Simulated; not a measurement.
Input and command of a calculation (plane waves; scalar-relativistic PAW potentials unless the input names others):

```yaml
crystal:
  lattice:
    - [3.1362764903, 0.0, 0.0]
    - [0.0, 4.4299781147, 0.0]
    - [0.0, 0.0, 9.4391375867]
  atoms:
    - { symbol: Hf, position: [0.0, 0.0, 0.0] }
    - { symbol: Ta, position: [0.5, 0.5, 0.1718481797] }
    - { symbol: "N", position: [0.0, 0.5, 0.0] }
    - { symbol: "N", position: [0.5, 0.0, 0.1679692949] }
    - { symbol: Ta, position: [0.0, 0.0, 0.3317058768] }
    - { symbol: Ta, position: [0.5, 0.5, 0.5] }
    - { symbol: "N", position: [0.0, 0.5, 0.3372219711] }
    - { symbol: "N", position: [0.5, 0.0, 0.5] }
    - { symbol: Ta, position: [0.0, 0.0, 0.6682941232] }
    - { symbol: Ta, position: [0.5, 0.5, 0.8281518203] }
    - { symbol: "N", position: [0.0, 0.5, 0.6627780289] }
    - { symbol: "N", position: [0.5, 0.0, 0.8320307051] }
basis:
  ecutwfc: 420
kpoints:
  mp_grid: { grid: [12, 8, 4] }
hamiltonian:
  xc: pbe
scf:
  occupations: { method: gaussian, width: 0.1 }
  max_iter: 75
output:
  forces: true
  eigenvalues: true
  stres: true
```

```bash
dft run input.yaml --threads 2 --pin off --max-ram 5120MiB --backend cpu --events-out ev --progress --plain --runs-dir out
```

What is wrong with this input?

The program refuses it, because of a misspelt key (the key output.stress typed as stres). With the key spelt rightly it is accepted.

Abridged log:
```
Error: YAML parse error: error: line 31 column 3: unknown field `stres`, expected one of write_density, write_potential, write_potential_components, volumetric_format, write_bands, fatbands, populations, hubbard, elf, band_densities, bader, dos, optics, efg, charged_corrections, wannier, polarization, topological_invariants, transmission, current_voltage, crpa, pair_interaction, rpa_energy, embedding, core_levels, xc_energy_on_converged_density, boltztrap, local_orbitals, orbitals, eigenstates, states_by_energy, atomic_orbital_hamiltonian, active_space, given_orbital_levels, support_matrices,  ...
  --> <input>:31:3
   |
29 |   forces: true
30 |   eigenvalues: true
31 |   stres: true
   |   ^ unknown field `stres`, expected one of write_density, write_potential, write_potential_components, volumetric_format, write_bands, fatbands, populations, hubbard, elf, band_densities, bader, dos, optics, efg, charged_corrections, wannier, polarization, topological_invariants, transmission, current_voltage, crpa, pair_interaction, rpa_energy, embedding, core_levels, xc_energy_on_converged_density, boltztrap, local_orbitals, orbitals, eigenstates, states_by_energy, atomic_orbital_hamiltonian, active_space, given_orbital_levels, support_matrices, forces, stress, cutoff_correction, eigenv ...
```